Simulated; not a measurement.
The system is NiI2.

```
I Ni
1.0
     1.94600    1.12352    6.54467
    -1.94600    1.12352    6.54467
     0.00000   -2.24705    6.54467
I Ni
2 1
Direct
  0.75000 0.75000 0.75000
  0.25000 0.25000 0.25000
  0.00000 0.00000 0.00000
```

Base run:

| Quantity | Value |
| --- | --- |
| Program | unnamed code |
| Functional | r2SCAN0 form with a typed share of exact exchange |
| Potentials or basis | built-in PAW |
| Cutoff | 500 eV (not typed: the program's choice for these potentials) |
| k mesh | 5 × 5 × 5 |
| Occupations | fermi-dirac, width 0.05 eV |
| Spin | collinear spin, ferromagnetic start |
| Starting moments | [0.0, 0.0, 1.0] μB |

Its results: band gap on the k mesh 1.81 eV, indirect (least direct gap 2.02 eV); pressure 0.5 GPa; net moment 2.00 μB per cell; site moments I +0.17; Ni +1.53 μB; largest force 0.720 eV/Å.

**Question.** The run is repeated on the same cell with these changes: share of exact exchange from 0.1 to 0.35. What comes out?

**Answer.** Band gap on the k mesh 4.47 eV, indirect (least direct gap 4.71 eV); pressure 1.3 GPa; net moment 2.00 μB per cell; site moments I +0.11; Ni +1.71 μB; largest force 0.594 eV/Å.

Caveats: the magnetic or orbital state may not be the lowest; odd divisions of the mesh miss points on the zone boundary, where band edges often lie, so the gap on the mesh can be too wide; spin-orbit coupling is left out, which moves the levels of the heavy elements; the PAW data sets come from PBE, with cores solved anew for the run's functional, which leaves a small shift of forces and pressure; the thresholds are loose for stress.

A k mesh can miss the band edges.

Cost: of two timed runs behind this (inputs of 3 atoms), the shorter took 3 min of wall time and the longer 3.7 min, on 2 threads of Arm Neoverse V2. Launch command: `dft run input.yaml --threads 2 --pin off --max-ram 5632MiB --backend cpu --events-out ev --progress --plain --runs-dir out`. The hosts were shared, so the times are rough. The program was a development build.
